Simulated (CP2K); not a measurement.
# MgTe (Fm-3m) in CP2K: notebook

Aim: see how the results for MgTe move with the level of theory and the settings. Levels: PBEsol, r2SCAN. Tasks: band structure.

Everything below comes from runs of CP2K 2026.2. Logs are shortened: lines on timing, memory, paths and dates and some standing lists are left out, and cuts for length are marked.

## (1) Starting point

It takes space group Fm-3m (No. 225, cubic). The conventional cell has a = 5.945 Å, b = 5.945 Å, c = 5.945 Å, α = 90.00°, β = 90.00°, γ = 90.00°. Te (site symmetry m-3m) has 6 Mg at 2.97 Å as nearest neighbours. Mg (site symmetry m-3m) has 6 Te at 2.97 Å as nearest neighbours.

The cell comes from a database or a generator and needn't be the stable form of this composition.

## (2) Band structure, PBEsol

mgte_bands.inp

```
&GLOBAL
  PROJECT mgte_bands
  RUN_TYPE ENERGY_FORCE
  PRINT_LEVEL LOW
&END GLOBAL
&FORCE_EVAL
  METHOD QS
  STRESS_TENSOR ANALYTICAL
  &DFT
    BASIS_SET_FILE_NAME BASIS_MOLOPT_UZH
    POTENTIAL_FILE_NAME POTENTIAL_UZH
    &MGRID
      CUTOFF 1400
      REL_CUTOFF 60
      NGRIDS 5
    &END MGRID
    &QS
      METHOD GPW
      EPS_DEFAULT 1.0E-10
    &END QS
    &KPOINTS
      SCHEME MONKHORST-PACK 8 8 8
      GAMMA_CENTERED T
      SYMMETRY T
      SYMMETRY_BACKEND SPGLIB
    &END KPOINTS
    &SCF
      SCF_GUESS ATOMIC
      EPS_SCF 1.0E-6
      MAX_SCF 100
      ADDED_MOS 10
      CHOLESKY OFF
      EPS_EIGVAL 1.0E-7
      &DIAGONALIZATION ON
        ALGORITHM STANDARD
      &END DIAGONALIZATION
      &MIXING ON
        METHOD BROYDEN_MIXING
        ALPHA 0.4
        BETA 1.5
        NBUFFER 8
      &END MIXING
      &SMEAR ON
        METHOD FERMI_DIRAC
        ELECTRONIC_TEMPERATURE 116.05
      &END SMEAR
    &END SCF
    &XC
      &XC_FUNCTIONAL
        &GGA_X_PBE_SOL
        &END GGA_X_PBE_SOL
        &GGA_C_PBE_SOL
        &END GGA_C_PBE_SOL
      &END XC_FUNCTIONAL
    &END XC
    &PRINT
      &KPOINTS ON
      &END KPOINTS
      &MULLIKEN ON
      &END MULLIKEN
      &MO ON
        ENERGIES T
        OCCUPATION_NUMBERS T
        &EACH
          QS_SCF 0
        &END EACH
        ADD_LAST NUMERIC
      &END MO
      &BAND_STRUCTURE
        FILE_NAME bands.bs
        ADDED_MOS 2
        &KPOINT_SET
          UNITS B_VECTOR
          NPOINTS 10
          SPECIAL_POINT GAMMA 0.00000000 0.00000000 0.00000000
          SPECIAL_POINT X 0.50000000 0.00000000 0.50000000
          SPECIAL_POINT W 0.50000000 0.25000000 0.75000000
          SPECIAL_POINT K 0.37500000 0.37500000 0.75000000
          SPECIAL_POINT GAMMA 0.00000000 0.00000000 0.00000000
          SPECIAL_POINT L 0.50000000 0.50000000 0.50000000
          SPECIAL_POINT U 0.62500000 0.25000000 0.62500000
          SPECIAL_POINT W 0.50000000 0.25000000 0.75000000
          SPECIAL_POINT L 0.50000000 0.50000000 0.50000000
          SPECIAL_POINT K 0.37500000 0.37500000 0.75000000
        &END KPOINT_SET
        &KPOINT_SET
          UNITS B_VECTOR
          NPOINTS 10
          SPECIAL_POINT U 0.62500000 0.25000000 0.62500000
          SPECIAL_POINT X 0.50000000 0.00000000 0.50000000
        &END KPOINT_SET
      &END BAND_STRUCTURE
    &END PRINT
  &END DFT
  &SUBSYS
    &CELL
      A 4.2036016329 0.0000000000 0.0000000000
      B 2.1018008164 3.6404258014 0.0000000000
      C 2.1018008164 1.2134752671 3.4322263608
      PERIODIC XYZ
    &END CELL
    &COORD
      Te  4.2036016328 2.4269505342 1.7161131804
      Mg  0.0000000000 0.0000000000 0.0000000000
    &END COORD
    &KIND Te
      BASIS_SET TZVP-MOLOPT-PBE-GTH-q6
      POTENTIAL GTH-PBE-q6
    &END KIND
    &KIND Mg
      BASIS_SET TZVP-MOLOPT-PBE-GTH-q10
      POTENTIAL GTH-PBE-q10
    &END KIND
    &PRINT
      &ATOMIC_COORDINATES ON
      &END ATOMIC_COORDINATES
      &CELL ON
      &END CELL
      &SYMMETRY ON
      &END SYMMETRY
    &END PRINT
  &END SUBSYS
  &PRINT
    &FORCES ON
    &END FORCES
    &STRESS_TENSOR ON
    &END STRESS_TENSOR
  &END PRINT
&END FORCE_EVAL
```

Potentials or basis: POTENTIAL_UZH Te GTH-PBE-q6, Mg GTH-PBE-q10; TZVP-MOLOPT-PBE-GTH basis.

Command:

```sh
$ OMP_NUM_THREADS=1 cp2k.psmp -i mgte_bands.inp -o mgte_bands.out
```

mgte_bands.out:

```text

 CP2K| version string:                                       CP2K version 2026.2
 CP2K| Input file name                                            mgte_bands.inp

 GLOBAL| Force Environment number                                              1
 GLOBAL| Basis set file name                                    BASIS_MOLOPT_UZH
 GLOBAL| Potential file name                                       POTENTIAL_UZH
 GLOBAL| MM Potential file name                                     MM_POTENTIAL
 GLOBAL| Coordinate file name                                      __STD_INPUT__
 GLOBAL| Method name                                                        CP2K
 GLOBAL| Project name                                                 mgte_bands
 GLOBAL| Run type                                                   ENERGY_FORCE
 GLOBAL| FFT library                                                       FFTW3
[... 6 lines left out ...]
 GLOBAL| Total number of message passing processes                             1
 GLOBAL| Number of threads for this process                                    1
 GLOBAL| CPU model name                          AMD EPYC 7R43 64-Core Processor

 CELL| Volume [angstrom^3]:                                            52.523016
 CELL| Vector a [angstrom]:       4.204     0.000     0.000   |a| =     4.203602
 CELL| Vector b [angstrom]:       2.102     3.640     0.000   |b| =     4.203602
 CELL| Vector c [angstrom]:       2.102     1.213     3.432   |c| =     4.203602
 CELL| Angle (b,c), alpha [degree]:                                    60.000000
 CELL| Angle (a,c), beta  [degree]:                                    60.000000
 CELL| Angle (a,b), gamma [degree]:                                    60.000000
 CELL| Numerically orthorhombic:                                              NO
 CELL| Periodicity                                                           XYZ

 CELL_REF| Volume [angstrom^3]:                                        52.523016
 CELL_REF| Vector a [angstrom     4.204     0.000     0.000   |a| =     4.203602
 CELL_REF| Vector b [angstrom     2.102     3.640     0.000   |b| =     4.203602
 CELL_REF| Vector c [angstrom     2.102     1.213     3.432   |c| =     4.203602
 CELL_REF| Angle (b,c), alpha [degree]:                                60.000000
 CELL_REF| Angle (a,c), beta  [degree]:                                60.000000
 CELL_REF| Angle (a,b), gamma [degree]:                                60.000000
 CELL_REF| Numerically orthorhombic:                                          NO
 CELL_REF| Periodicity                                                       XYZ
[... 9 lines left out ...]
 TOTAL NUMBERS AND MAXIMUM NUMBERS

  Total number of            - Atomic kinds:                                   2
                             - Atoms:                                          2
                             - Shell sets:                                     2
                             - Shells:                                        13
                             - Primitive Cartesian functions:                 11
                             - Cartesian basis functions:                     28
                             - Spherical basis functions:                     27

  Maximum angular momentum of- Orbital basis functions:                        2
                             - Local part of the GTH pseudopotential:          2
                             - Non-local part of the GTH pseudopotential:      4

 MODULE QUICKSTEP: ATOMIC COORDINATES IN ANGSTROM

   Atom Kind Element         X             Y             Z       Z(eff)     Mass
      1    1 Te   52      4.203602      2.426951      1.716113   6.0000 127.6000
      2    2 Mg   12      0.000000      0.000000      0.000000  10.0000  24.3050

 Crystal Symmetry Information
       International Symbol:                                               Fm-3m
       Point Group Symbol:                                                  m-3m
       Schoenflies Symbol:                                                  Oh^5
       Number of Symmetry Operations:                                         48

 SCF PARAMETERS         Density guess:                                    ATOMIC
                        --------------------------------------------------------
                        max_scf:                                             100
[... 7 lines left out ...]
                        --------------------------------------------------------
                        level_shift [a.u.]:                             0.000000
                        added MOs                                        10    0
                        --------------------------------------------------------
                        Mixing method:                            BROYDEN_MIXING
                                                charge density mixing in g-space
                        --------------------------------------------------------
                        Smear method:                                FERMI_DIRAC
                        Electronic temperature [K]:                        116.0
                        Electronic temperature [a.u.]:                  3.68E-04
[... 22 lines left out ...]
 BRILLOUIN|     6           0.02344       -0.37500       -0.37500        0.25000
[... 21 lines left out ...]
 BRILLOUIN|    28           0.00781        0.00000        0.00000        0.50000
 BRILLOUIN|    29           0.00586        0.00000        0.50000        0.50000
 *******************************************************************************

 Extrapolation method: initial_guess

 Number of electrons:                                                         16
 Number of occupied orbitals:                                                  8
 Number of molecular orbitals:                                                18

 Number of orbital functions:                                                 27
 Number of independent orbital functions:                                     27

 SCF WAVEFUNCTION OPTIMIZATION

  Step     Update method      Time    Convergence         Total energy    Change
  ------------------------------------------------------------------------------
     1 NoMix/Diag. 0.40E+00    2.7     1.13740656       -71.5377737521 -7.15E+01
     2 Broy./Diag. 0.40E+00    2.6     0.02276615       -71.4506641775  8.71E-02
     3 Broy./Diag. 0.40E+00    2.7     0.08948579       -71.3678905213  8.28E-02
     4 Broy./Diag. 0.40E+00    2.7     0.00690204       -71.4196716595 -5.18E-02
     5 Broy./Diag. 0.40E+00    3.4     0.00231658       -71.4285268255 -8.86E-03
     6 Broy./Diag. 0.40E+00    2.7     0.00300152       -71.3934672972  3.51E-02
     7 Broy./Diag. 0.40E+00    2.7     0.00053847       -71.3772663489  1.62E-02
     8 Broy./Diag. 0.40E+00    2.9     0.00033431       -71.3773758844 -1.10E-04
     9 Broy./Diag. 0.40E+00    2.7     0.00004410       -71.3772878968  8.80E-05
    10 Broy./Diag. 0.40E+00    2.8     0.00001149       -71.3771666869  1.21E-04
    11 Broy./Diag. 0.40E+00    2.6     0.00000472       -71.3772816849 -1.15E-04
    12 Broy./Diag. 0.40E+00    2.7     0.00000067       -71.3773116367 -3.00E-05

  *** SCF run converged in    12 steps ***

  Electronic density on regular grids:        -15.9999999839        0.0000000161
  Core density on regular grids:               15.9999999983       -0.0000000017
  Total charge density on r-space grids:        0.0000000144
  Total charge density g-space grids:           0.0000000144

  Overlap energy of the core charge distribution:               0.00000000000000
  Self energy of the core charge distribution:               -164.06227559111315
  Core Hamiltonian energy:                                     46.69957800698990
  Hartree energy:                                              56.26112692548791
  Exchange-correlation energy:                                -10.27574097648006
  Electronic entropic energy:                                  -0.00000000154302
  Fermi energy:                                                 0.18102873515099

  Total energy:                                               -71.37731163665839
  Total energy (extrapolated to T->0):                        -71.37731163588688

 MO| EIGENVALUES AND OCCUPATION NUMBERS FOR K POINT 1
 MO|
 MO|  Index      Eigenvalue [a.u.]        Eigenvalue [eV]             Occupation
 MO|      1              -2.618927             -71.264618               2.000000
 MO|      2              -1.397461             -38.026844               2.000000
 MO|      3              -1.397428             -38.025938               2.000000
 MO|      4              -1.397428             -38.025937               2.000000
 MO|      5              -0.211519              -5.755717               2.000000
 MO|      6               0.013377               0.363995               2.000000
[... 334 lines left out ...]
 MO|     17               0.840625              22.874573               0.000000
 MO|     18               0.966432              26.297965               0.000000
 MO| Sum:                                                              16.000000
 MO| E(Fermi):            0.181029 a.u.          4.926042 eV
 MO| Band gap:            0.159600 a.u.          4.342944 eV

 [... the levels of further k-points ...]

 !-----------------------------------------------------------------------------!
                     Mulliken Population Analysis

 #  Atom  Element  Kind  Atomic population                           Net charge
       1     Te       1          6.885163                             -0.885163
       2     Mg       2          9.114837                              0.885163
 # Total charge                             16.000000                 -0.000000

 !-----------------------------------------------------------------------------!

 KPOINTS| Band Structure Calculation
 KPOINTS| Number of k-point sets                                               2
 KPOINTS| Number of added MOs/bands                                            2
 KPOINTS| Number of k-points in set    1                                      91
 KPOINTS| In units of b-vector [2pi/Bohr]
 KPOINTS| Special point     1       GAMMA     0.000000     0.000000     0.000000
 KPOINTS| Special point     2           X     0.500000     0.000000     0.500000
 KPOINTS| Special point     3           W     0.500000     0.250000     0.750000
 KPOINTS| Special point     4           K     0.375000     0.375000     0.750000
 KPOINTS| Special point     5       GAMMA     0.000000     0.000000     0.000000
 KPOINTS| Special point     6           L     0.500000     0.500000     0.500000
 KPOINTS| Special point     7           U     0.625000     0.250000     0.625000
 KPOINTS| Special point     8           W     0.500000     0.250000     0.750000
 KPOINTS| Special point     9           L     0.500000     0.500000     0.500000
 KPOINTS| Special point    10           K     0.375000     0.375000     0.750000
 KPOINTS| Number of k-points in set    2                                      11
 KPOINTS| In units of b-vector [2pi/Bohr]
 KPOINTS| Special point     1           U     0.625000     0.250000     0.625000
 KPOINTS| Special point     2           X     0.500000     0.000000     0.500000

 ENERGY| Total FORCE_EVAL ( QS ) energy [hartree]            -71.377326379269022

 FORCES| Atomic forces [hartree/bohr]
 FORCES|   Atom     x               y               z               |f|
 FORCES|      1 -1.21364452E-12 -1.42609579E-12  5.08261004E-14   1.87330337E-12
 FORCES|      2 -5.96819396E-12 -6.31526026E-12  1.82982876E-13   8.69110660E-12
 FORCES| Sum    -7.18183847E-12 -7.74135605E-12  2.33808977E-13
 FORCES| Total atomic force                                       1.05622944E-11

 STRESS| Analytical stress tensor [bar]
 STRESS|                        x                   y                   z
 STRESS|      x        9.22412660680E+03   5.75917779651E+01   4.07806161298E+01
 STRESS|      y        5.75917779651E+01   9.15740854475E+03   2.36313360371E+01
 STRESS|      z        4.07806161298E+01   2.36313360371E+01   9.14044240464E+03
 STRESS| 1/3 Trace                                             9.17399251873E+03
 STRESS| Determinant                                           7.72034318632E+11

 STRESS| Eigenvectors and eigenvalues of the analytical stress tensor [bar]
 STRESS|                        1                   2                   3
 STRESS| Eigenvalues   9.12378024517E+03   9.12423618266E+03   9.27396112835E+03
 STRESS|      x          -0.165700715191     -0.552539712935      0.816849520178
 STRESS|      y          -0.361100005812      0.804769762769      0.471118259820
 STRESS|      z           0.917687342611      0.216899733892      0.332873018807
```

It took 40 s on 1 thread of AMD EPYC 7R43 (Zen 3), shared host; peak memory 0.76 GiB.

What came out:

- Free energy: -1942.2758 eV
- Pressure: 0.9 GPa
- Band gap on the k mesh: 0.24 eV, indirect (least direct gap 1.99 eV)
- Band gap along the path: 0.23 eV, indirect (least direct gap 1.99 eV)
- Mulliken charges: Te -0.89; Mg +0.89 e

Levels at the corners of the path, in eV from the valence-band top:
```csv
point,band 5,band 6,band 7,band 8,band 9,band 10,band 11,band 12
Γ,-11.51,-0.03,-0.03,-0.03,1.96,8.83,8.83,8.83
X,-9.97,-4.24,-1.90,-1.90,0.23,6.94,10.51,10.51
W,-9.93,-3.35,-3.35,-2.86,3.23,5.35,8.82,8.82
K,-9.98,-3.78,-3.51,-1.50,1.69,7.46,7.52,9.83
Γ,-11.51,-0.03,-0.03,-0.03,1.96,8.83,8.83,8.83
L,-10.33,-4.99,-0.47,-0.47,3.38,4.48,4.48,6.70
U,-9.98,-3.78,-3.51,-1.50,1.69,7.46,7.52,9.83
W,-9.93,-3.35,-3.35,-2.86,3.23,5.35,8.82,8.82
L,-10.33,-4.99,-0.47,-0.47,3.38,4.48,4.48,6.70
K,-9.98,-3.78,-3.51,-1.50,1.69,7.46,7.52,9.83
U,-9.98,-3.78,-3.51,-1.50,1.69,7.46,7.52,9.83
X,-9.97,-4.24,-1.90,-1.90,0.23,6.94,10.51,10.51
```

Caveat: Mulliken charges move with the basis; the potentials were made for another functional, which shifts forces and pressure; spin-orbit coupling is left out, which moves the levels of the heavy elements; the basis of atomic orbitals isn't converged, which shifts pressures, moduli and gaps. PBEsol gaps usually lie below the measured ones, often by a third to a half.

## (3) Band structure, r2SCAN

mgte_bands.inp, as its differences from that of step 2:

```diff
@@ -18,3 +18,3 @@
       METHOD GPW
-      EPS_DEFAULT 1.0E-10
+      EPS_DEFAULT 1.0E-9
     &END QS
@@ -44,3 +44,3 @@
         METHOD FERMI_DIRAC
-        ELECTRONIC_TEMPERATURE 116.05
+        ELECTRONIC_TEMPERATURE [K] 580.226
       &END SMEAR
@@ -49,6 +49,6 @@
       &XC_FUNCTIONAL
-        &GGA_X_PBE_SOL
-        &END GGA_X_PBE_SOL
-        &GGA_C_PBE_SOL
-        &END GGA_C_PBE_SOL
+        &MGGA_X_R2SCAN
+        &END MGGA_X_R2SCAN
+        &MGGA_C_R2SCAN
+        &END MGGA_C_R2SCAN
       &END XC_FUNCTIONAL
@@ -70,3 +70,3 @@
         FILE_NAME bands.bs
-        ADDED_MOS 2
+        ADDED_MOS 4
         &KPOINT_SET
@@ -102,3 +102,4 @@
     &COORD
-      Te  4.2036016328 2.4269505342 1.7161131804
+      SCALED
+      Te  0.5000000000 0.5000000000 0.5000000000
       Mg  0.0000000000 0.0000000000 0.0000000000
@@ -106,8 +107,8 @@
     &KIND Te
-      BASIS_SET TZVP-MOLOPT-PBE-GTH-q6
-      POTENTIAL GTH-PBE-q6
+      BASIS_SET TZVP-MOLOPT-SCAN-GTH-q6
+      POTENTIAL GTH-SCAN-q6
     &END KIND
     &KIND Mg
-      BASIS_SET TZVP-MOLOPT-PBE-GTH-q10
-      POTENTIAL GTH-PBE-q10
+      BASIS_SET TZVP-MOLOPT-SCAN-GTH-q10
+      POTENTIAL GTH-SCAN-q10
     &END KIND
@@ -118,4 +119,2 @@
       &END CELL
-      &SYMMETRY ON
-      &END SYMMETRY
     &END PRINT
```

Potentials or basis: POTENTIAL_UZH Te GTH-SCAN-q6, Mg GTH-SCAN-q10; TZVP-MOLOPT-SCAN-GTH basis.

Command:

```sh
$ OMP_NUM_THREADS=1 cp2k.psmp -i mgte_bands.inp -o mgte_bands.out
```

It took 58 s on 1 thread of AMD EPYC 7R43 (Zen 3), shared host; peak memory 0.79 GiB.

It converged, with:

- Free energy: -1948.4361 eV
- Pressure: 0.9 GPa
- Band gap on the k mesh: 0.90 eV, indirect (least direct gap 2.77 eV)
- Band gap along the path: 0.89 eV, indirect (least direct gap 2.77 eV)
- Mulliken charges: Te -0.96; Mg +0.96 e

Levels at the corners of the path, in eV from the valence-band top:
```
point  band 6  band 7  band 8  band 9  band 10  band 11
    Γ   -0.02   -0.02   -0.02    2.90     9.81     9.81
    X   -4.20   -1.88   -1.88    0.89     7.48    11.54
    W   -3.30   -3.30   -2.72    3.78     6.10     9.71
    K   -3.73   -3.41   -1.48    2.33     8.19     8.22
    Γ   -0.02   -0.02   -0.02    2.90     9.81     9.81
    L   -4.92   -0.47   -0.47    4.13     5.10     5.10
    U   -3.73   -3.41   -1.48    2.33     8.19     8.22
    W   -3.30   -3.30   -2.72    3.78     6.10     9.71
    L   -4.92   -0.47   -0.47    4.13     5.10     5.10
    K   -3.73   -3.41   -1.48    2.33     8.19     8.22
    U   -3.73   -3.41   -1.48    2.33     8.19     8.22
    X   -4.20   -1.88   -1.88    0.89     7.48    11.54
```

Caveat: Mulliken charges move with the basis; spin-orbit coupling is left out, which moves the levels of the heavy elements; the basis of atomic orbitals isn't converged, which shifts pressures, moduli and gaps. r2SCAN opens gaps a little over a GGA but as a rule still falls short of measured ones.
